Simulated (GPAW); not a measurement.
Set up this calculation in GPAW 26.7.0, as an ASE script.

- Task: band structure
- Functional: LDA
- Potentials or basis: the program's PAW data sets (release 1.2.1) made for this functional
- Cutoff: 800 eV
- Basis: pw
- k mesh: 9 × 9 × 9
- Occupations: fermi-dirac, width 0.05 eV
- Spin: no spin polarisation
- Maxiter: 150
- Band path: GXWKGLUWLK,UX
- Band points: 80

The structure of ZrO2 lies in POSCAR:

```
ZrO2
1.0
    0.0000000000      2.5450727058      2.5450727058
    2.5450727058      0.0000000000      2.5450727058
    2.5450727058      2.5450727058      0.0000000000
Zr O
1 2
Direct
    0.0000000000      0.0000000000      0.0000000000
    0.7500000000      0.7500000000      0.7500000000
    0.2500000000      0.2500000000      0.2500000000
```

Measurements of this composition are mostly on another form, of space group No. 14.

One way to write it, as run:

run.py

```python
from ase.dft.bandgap import bandgap
from ase.io import read, write
from ase.units import GPa
from gpaw import GPAW, PW

atoms = read('POSCAR')

calc = GPAW(mode=PW(800),
            xc='LDA',
            kpts={'size': (9, 9, 9), 'gamma': True},
            occupations={'name': 'fermi-dirac', 'width': 0.05},
            nbands=24,
            convergence={'density': 1e-05, 'energy': 1e-05},
            maxiter=150,
            txt='gpaw.txt')
atoms.calc = calc
energy = atoms.get_potential_energy()
forces = atoms.get_forces()
stress = atoms.get_stress()
calc.write('gs.gpw')
write('result.traj', atoms)
print(f'Energy: {energy:.6f} eV')
print('Forces (eV/A):')
print(forces.round(4))
print('Stress (GPa):', (stress / GPa).round(3))
print('Fermi level:', round(calc.get_fermi_level(), 4), 'eV')
print(f'Gap: {bandgap(calc)[0]:.4f} eV, direct: {bandgap(calc, direct=True)[0]:.4f} eV')

path = atoms.cell.bandpath('GXWKGLUWLK,UX', npoints=80, eps=1e-4)
bs_calc = calc.fixed_density(kpts=path, symmetry='off', nbands=35,
                             convergence={'bands': 'CBM+6.0', 'eigenstates': 1e-6}, txt='bands.txt')
bs = bs_calc.band_structure()
bs.write('bs.json')
print(f'Gap on the path: {bandgap(bs_calc)[0]:.4f} eV')
```

Potentials or basis: the program's PAW data sets (release 1.2.1) made for this functional, pw.

Command:

```bash
$ OMP_NUM_THREADS=1 python run.py
```

Results of the run:

```json
{
 "Pressure": "-12.1 GPa",
 "Band gap on the k mesh": "3.30 eV, indirect (least direct gap 3.79 eV)",
 "Band gap along the path": "3.25 eV, indirect (least direct gap 3.66 eV)"
}
```

Wall time 40 s on 1 thread of Intel(R) Xeon(R) 6975P-C (Granite Rapids), on a shared host, peak memory 0.32 GiB.
